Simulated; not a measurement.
# How much do the gradients of KPH₂O₄ depend on the method?

Cell: a computed structure from the Materials Project (it need not be an observed phase) whose atoms were relaxed with PBE, the cell held.

Space group C222_1 (No. 20); a = 6.1213, b = 13.8922, c = 4.5976 Å.

| site | Wyckoff | site symmetry | x | y | z |
| --- | --- | --- | --- | --- | --- |
| K | 4b | .2. | 0.5000 | 0.6289 | 0.7500 |
| H3 | 4a | 2.. | 0.3186 | 0.0000 | 0.5000 |
| H5 | 4b | .2. | 0.5000 | 0.8115 | 0.2500 |
| P | 4b | .2. | 0.5000 | 0.8719 | 0.7500 |
| O9 | 8c | 1 | 0.2981 | 0.9349 | 0.6698 |
| O13 | 8c | 1 | 0.4275 | 0.8069 | 0.0073 |

One atom of each set is listed; the run and its k-mesh use a cell of 16 atoms with edges of 7.59, 7.59, 4.60 Å.

First run. Method: Kohn–Sham DFT, PBE, plane waves and PAW, scalar-relativistic, 420 eV cutoff, Γ-centred 4×4×5 k-points, Fermi–Dirac smearing 0.02 eV.

```csv
site,V_zz (10²¹ V/m²),η
K,-1.08,0.79
H3,0.53,0.48
H5,0.60,0.03
P,-0.87,0.51
O9,9.36,0.51
O13,10.04,0.42
```

Second run. The same atoms and settings, except that the functional is r2SCAN and the cutoff is 500 eV.

(1) Given the first result, estimate the second.

## Answers

(1) 

```tsv
site	V_zz	η	change of V_zz
K	-1.16	0.79	-0.08
H3	0.38	0.68	-0.15
H5	0.46	0.04	-0.14
P	-0.85	0.49	+0.02
O9	9.48	0.52	+0.12
O13	10.21	0.43	+0.17
```

The largest change of V_zz is on O13, from 10.04 to 10.21. In per cent, |V_zz| changes by +7 on K, -28 to -23 on H, -2 on P, +1 to +2 on O (all sites that start above 0.5). Where |V_zz| stays above 0.1, η moves most on H3, from 0.48 to 0.68.

For the second run: The largest force is 0.6 eV/Å, so the atoms aren't at the calculated equilibrium and relaxing them would move these values.

Cost: of two timed runs behind this (inputs of 16 atoms), the shorter took 65 s of wall time and the longer 90 s, on one thread of Arm Neoverse V2. Launch command: `dft run input.yaml --threads 1 --pin off --max-ram 2560MiB --backend cpu --events-out ev --progress --plain --runs-dir out`. The hosts were shared, and the program was a development build.
